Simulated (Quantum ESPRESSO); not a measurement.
A run of Quantum ESPRESSO 7.5:

Contents of pw.in:

```
&CONTROL
  calculation = 'scf'
  prefix = 'pwscf'
  outdir = './tmp'
  pseudo_dir = './pseudo'
  tprnfor = .true.
  tstress = .true.
  disk_io = 'low'
/
&SYSTEM
  ibrav = 0
  nat = 2
  ntyp = 2
  ecutwfc = 45
  ecutrho = 360
  nbnd = 9
  occupations = 'smearing'
  smearing = 'fd'
  degauss = 0.00367493
/
&ELECTRONS
  conv_thr = 4d-10
  electron_maxstep = 120
  mixing_beta = 0.5
/
ATOMIC_SPECIES
Si    28.0850 si_lda_v1.uspp.F.UPF
C     12.0110 c_lda_v1.2.uspp.F.UPF
CELL_PARAMETERS angstrom
   0.0000000000    2.1790000000    2.1790000000
   2.1790000000    0.0000000000    2.1790000000
   2.1790000000    2.1790000000    0.0000000000
ATOMIC_POSITIONS crystal
Si     0.0000000000    0.0000000000    0.0000000000
C      0.7500000000    0.7500000000    0.7500000000
K_POINTS automatic
6 6 6 1 1 1
```

File relax.in:

```
&CONTROL
  calculation = 'vc-relax'
  prefix = 'pwscf'
  outdir = './tmp'
  pseudo_dir = './pseudo'
  tprnfor = .true.
  tstress = .true.
  disk_io = 'low'
  nstep = 40
  forc_conv_thr = 0.0001
  etot_conv_thr = 1d-06
/
&SYSTEM
  ibrav = 0
  nat = 2
  ntyp = 2
  ecutwfc = 45
  ecutrho = 360
  nbnd = 9
  occupations = 'smearing'
  smearing = 'fd'
  degauss = 0.00367493
/
&ELECTRONS
  conv_thr = 4d-10
  electron_maxstep = 120
  mixing_beta = 0.5
/
&IONS
  ion_dynamics = 'bfgs'
/
&CELL
  cell_dynamics = 'bfgs'
  press = 0
  press_conv_thr = 0.2
/
ATOMIC_SPECIES
Si    28.0850 si_lda_v1.uspp.F.UPF
C     12.0110 c_lda_v1.2.uspp.F.UPF
CELL_PARAMETERS angstrom
   0.0000000000    2.1790000000    2.1790000000
   2.1790000000    0.0000000000    2.1790000000
   2.1790000000    2.1790000000    0.0000000000
ATOMIC_POSITIONS crystal
Si     0.0000000000    0.0000000000    0.0000000000
C      0.7500000000    0.7500000000    0.7500000000
K_POINTS automatic
6 6 6 1 1 1
```

Contents of scf2.in:

```
&CONTROL
  calculation = 'scf'
  prefix = 'pwscf'
  outdir = './tmp'
  pseudo_dir = './pseudo'
  tprnfor = .true.
  tstress = .true.
  disk_io = 'low'
/
&SYSTEM
  ibrav = 0
  nat = 2
  ntyp = 2
  ecutwfc = 45
  ecutrho = 360
  nbnd = 9
  occupations = 'fixed'
/
&ELECTRONS
  conv_thr = 1d-13
  electron_maxstep = 120
  mixing_beta = 0.5
  startingpot = 'file'
  startingwfc = 'file'
/
ATOMIC_SPECIES
Si    28.0850 si_lda_v1.uspp.F.UPF
C     12.0110 c_lda_v1.2.uspp.F.UPF
CELL_PARAMETERS angstrom
   0.0000000000    2.1641203741    2.1641203741
   2.1641203741    0.0000000000    2.1641203741
   2.1641203741    2.1641203741    0.0000000000
ATOMIC_POSITIONS crystal
Si     0.0000000000    0.0000000000    0.0000000000
C      0.7500000000    0.7500000000    0.7500000000
K_POINTS automatic
6 6 6 1 1 1
```

Contents of ph.in:

```
phonons of SiC
&INPUTPH
  prefix = 'pwscf'
  outdir = './tmp'
  tr2_ph = 1d-18
  fildyn = 'dyn'
  niter_ph = 90
  alpha_mix(1) = 0.7
/
0.0000000000 0.7071067812 0.0000000000
```

Potentials or basis: GBRV 1.5 LDA.

Command:

```sh
$ OMP_NUM_THREADS=1 pw.x -in pw.in > pw.out
$ OMP_NUM_THREADS=1 pw.x -in relax.in > relax.out
$ OMP_NUM_THREADS=1 pw.x -in scf2.in > scf2.out
$ OMP_NUM_THREADS=1 ph.x -in ph.in > ph.out
```

Hardware: 1 thread of Intel(R) Xeon(R) Platinum 8375C CPU @ 2.90GHz (Ice Lake), with other jobs on the host.

Q: How long does it take, and how much memory?

A: Wall time 75 s on 1 thread of Intel(R) Xeon(R) Platinum 8375C CPU @ 2.90GHz (Ice Lake), with other jobs on the host, peak memory 0.1 GiB. Counts: scf iterations 47, k pools 1, bands 9, ion steps 4, k points 28, g dense 16145.
